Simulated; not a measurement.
input.yaml

```yaml
crystal:
  lattice:
    - [3.9763995281, 0.0, 0.0]
    - [0.0, 3.9763995281, 0.0]
    - [0.0, 0.0, 3.9763995281]
  atoms:
    - { symbol: Na, position: [0.0, 0.0, 0.0] }
    - { symbol: Nb, position: [0.5, 0.5, 0.5] }
    - { symbol: O, position: [0.5, 0.5, 0.0] }
    - { symbol: O, position: [0.0, 0.5, 0.5] }
    - { symbol: O, position: [0.5, 0.0, 0.5] }
basis:
  ecutwfc: 500
kpoints:
  mp_grid: { grid: [8, 8, 8] }
  band_path:
    path:
      - [[0.0, 0.0, 0.0], [0.0, 0.5, 0.0], [0.5, 0.5, 0.0], [0.0, 0.0, 0.0], [0.5, 0.5, 0.5], [0.0, 0.5, 0.0]]
      - [[0.5, 0.5, 0.5], [0.5, 0.5, 0.0]]
    npoints: 14
hamiltonian:
  xc: r2scan
scf:
  occupations: { method: gaussian, width: 0.02 }
  n_extra_bands: 12
output:
  forces: true
  stress: true
  eigenvalues: true
  populations: true
  dos: { projected: true, de: 0.02, nscf_kmesh: { grid: [12, 12, 12] } }
  bader: true
  write_density: true
  write_potential: true
  elf: true
  volumetric_format: npy
```

Run as
```bash
dft run input.yaml --threads 1 --pin off --max-ram 2560MiB --backend cpu --events-out ev --progress --plain --runs-dir out
```

The calculation used DFT r2SCAN, scalar-relativistic, plane waves, PAW.

From the run's log, abridged:

```
scf.n_extra_bands = 12 over 20 filled bands (N_el = 40.0): the run solves 32 bands
Pseudopotentials: kind: paw
Pseudopotential: Na, paw, valence charge 9, recommended cutoff 500 eV (meta_gga)
Pseudopotential: Nb, paw, valence charge 13, recommended cutoff 500 eV (meta_gga)
Pseudopotential: O, paw, valence charge 6, recommended cutoff 500 eV (meta_gga)
Functional definition: r2SCAN
Crystal: 5 atoms, lattice volume = 62.874 Å³
Basis set: ecut = 500 eV, 1575 PW (Γ), exchange–correlation on 120×120×120 points (64 copies of the dense FFT grid, shifted against one another)
Bands: 32, of which v1, the nominal top of the filled ones, is band 20 counted from 1 (19 counted from 0)
Symmetry: 48 space group operations
Space group: Pm-3m (ITA 221), of the structure as read, at distance tolerance 4.0e-5 Å
k-points: 35 of 512
Initial density: superposition of atomic densities (neutral atoms: chi_scale 0, normalization atom), corrected by the library's trained network
Initial wavefunctions: pseudopotential atomic-orbital guess
Functional: x = r2scan, c = r2scan; τ floored in thin density (d = 2e-4 eV/Å³)
SCF iter   1: F=—  HF=-7763.716409 eV  |F-HF|=—  |Δ(HF+E_count)|=         —  Δρ=1.65e-2  dr2=2.30e-1  dr2_τ=2.65e-1  ethr=1.77e-3  ⟨swp⟩=6.1  Hψ=4911  notcnv=0  defer=19
SCF iter   2: F=—  HF=-7763.723490 eV  |F-HF|=—  |Δ(HF+E_count)|=   7.08e-3  Δρ=8.66e-3  dr2=2.10e-2  dr2_τ=1.68e-2  ethr=5.76e-4  ⟨swp⟩=2.4  Hψ=2037  notcnv=0  defer=201
SCF iter   3: F=—  HF=-7763.720074 eV  |F-HF|=—  |Δ(HF+E_count)|=   3.42e-3  Δρ=2.87e-3  dr2=3.02e-3  dr2_τ=3.47e-4  ethr=5.26e-5  ⟨swp⟩=2.0  Hψ=1509  notcnv=0  defer=201
SCF iter   4: F=—  HF=-7763.719717 eV  |F-HF|=—  |Δ(HF+E_count)|=   3.57e-4  Δρ=8.64e-4  dr2=1.87e-4  dr2_τ=3.32e-5  ethr=7.55e-6  ⟨swp⟩=2.6  Hψ=1586  notcnv=0  defer=201
SCF iter   5: F=—  HF=-7763.719761 eV  |F-HF|=—  |Δ(HF+E_count)|=   4.39e-5  Δρ=1.34e-4  dr2=9.52e-6  dr2_τ=1.57e-6  ethr=4.67e-7  ⟨swp⟩=2.3  Hψ=1599  notcnv=0  defer=201
SCF iter   6: F=—  HF=-7763.719767 eV  |F-HF|=—  |Δ(HF+E_count)|=   6.05e-6  Δρ=2.88e-5  dr2=5.00e-7  dr2_τ=5.63e-8  ethr=2.38e-8  ⟨swp⟩=1.3  Hψ=935  notcnv=0  defer=201
SCF iter   7: F=-7763.719767 eV  HF=-7763.719767 eV  |F-HF|=1.99e-8  |Δ(HF+E_count)|=   1.63e-7  Δρ=6.17e-6  dr2=2.87e-8  dr2_τ=3.49e-9  ethr=2.50e-10  ⟨swp⟩=13.1  Hψ=7425  notcnv=0
SCF 1 converged in 7 iterations: F = -7763.719767 eV  dr2 = 2.87e-8
SCF converged after 7 iterations
Free energy (F): -7763.719767 eV
Harris-Foulkes:  -7763.719767 eV  (|F-HF|=1.99e-8)
Internal energy: -7763.719767 eV  (E = F + TS)
E sigma→0 (E₀):  -7763.719767 eV
Fermi energy:    7.784335 eV
--- Per-component energies (eV) ---
  E_band       = -426.628474
  E_kinetic    = 1041.618092
  E_local      = -3164.971883  (includes V_loc(G=0)·N_el)
  E_nonlocal   = 370.146795
  E_hartree    = 1082.576575
  E_xc         = -427.641472
  E_vxc        = -610.607044  (∫ρ·V_xc dr)
  E_paw        = -3835.355701  (= ΣΔE_a)
  E_vpaw       = -268.518413  (= ΣTr[D̂ρ^β])
  E_aug_tail   = 0.003359  (compensation charges beyond the density's cutoff)
  E_vtau       = 40.546707  (kinetic-family band-sum trace: ∫τ·v_τ [+ j·A + Jᵃ·Aᵃ] dr)
  E_ewald      = -2829.781012
  E_core_change = -0.314521  (= ΣΔE_core)
  E_smearing   =  0.000000  (= −TS)
--- Forces (eV/Å), atoms counted from 1 ---
  atom   1  Na     0.00000000     0.00000000     0.00000000
  atom   2  Nb     0.00000000     0.00000000     0.00000000
  atom   3  O      0.00000000     0.00000000     0.00000000
  atom   4  O      0.00000000     0.00000000     0.00000000
  atom   5  O      0.00000000     0.00000000     0.00000000
--- Stress (GPa, compression-positive) ---
       -4.036836       0.000000       0.000000
        0.000000      -4.036836       0.000000
        0.000000       0.000000      -4.036836
  P = ⅓ Tr σ = -4.0368 GPa (-40.368 kbar)
--- Band table (eV; the first three rows and the last of 35) ---
  k-point 0: bands = ["-49.8887", "-45.4491", "-25.2117", "-25.2117", "-25.2117", "-15.8576", "-15.8576", "-15.8576", "-11.5687", "-11.0935", "-11.0935", "4.2120", "4.2120", "4.2120", "5.6558", "5.6558", "5.6558", "5.9639", "5.9639", "5.9639", "8.8003", "8.8003", "8.8003", "12.2514", "12.6390", "12.6390", "18.5788", "18.5788", "21.8421", "21.8421", "21.8421", "23.7039"]
  k-point 1: bands = ["-49.8883", "-45.4490", "-25.2363", "-25.2110", "-25.2110", "-15.8608", "-15.8575", "-15.8575", "-11.5077", "-11.0908", "-10.9888", "3.9062", "4.1959", "4.1959", "5.4295", "5.4295", "5.4397", "5.6031", "5.9119", "5.9119", "8.8106", "9.2572", "9.2572", "12.5237", "12.6412", "13.3452", "18.3569", "18.8201", "21.7757", "21.7757", "21.8848", "24.1915"]
  k-point 2: bands = ["-49.8874", "-45.4490", "-25.2948", "-25.2090", "-25.2090", "-15.8686", "-15.8571", "-15.8571", "-11.4205", "-11.0839", "-10.6539", "2.9223", "4.1337", "4.1337", "4.7615", "4.9901", "4.9901", "5.4793", "5.8910", "5.8910", "8.8356", "10.1994", "10.1994", "12.6463", "13.2211", "14.6927", "17.7247", "19.4486", "21.6392", "21.6392", "22.2915", "24.0957"]
  k-point 34: bands = ["-49.8810", "-45.4484", "-25.3636", "-25.3636", "-25.3636", "-15.8664", "-15.8664", "-15.8664", "-10.0000", "-10.0000", "-10.0000", "1.1263", "1.1263", "2.1498", "2.1498", "2.1498", "2.2128", "6.7684", "6.7684", "6.7684", "12.6080", "12.6080", "12.6080", "14.9975", "18.5446", "18.5446", "19.3389", "19.3389", "19.3389", "19.7855", "19.7855", "19.7855"]
--- Löwdin populations: 5 sites ---
  site symbol q [e]
     0     Na      8.2068
     1     Nb     11.4068
     2      O      6.7369
     3      O      6.7369
     4      O      6.7369
  spilling = 0.004397 (of n_electrons = 40.000000)
--- Bader charges: 5 sites ---
  site symbol charge [e]  shift [e]
     0     Na      0.9095     0.0000
     1     Nb      2.9095     0.0033
     2      O     -1.2730     0.0011
     3      O     -1.2730     0.0011
     4      O     -1.2730     0.0011
  estimated error of the sums over rays = 8.0e-4 e
```

The calculation finished and met its thresholds.

Time: 54 s on 1 thread of Intel(R) Xeon(R) Platinum 8488C (Sapphire Rapids), with other jobs on the host, peak memory 0.55 GiB.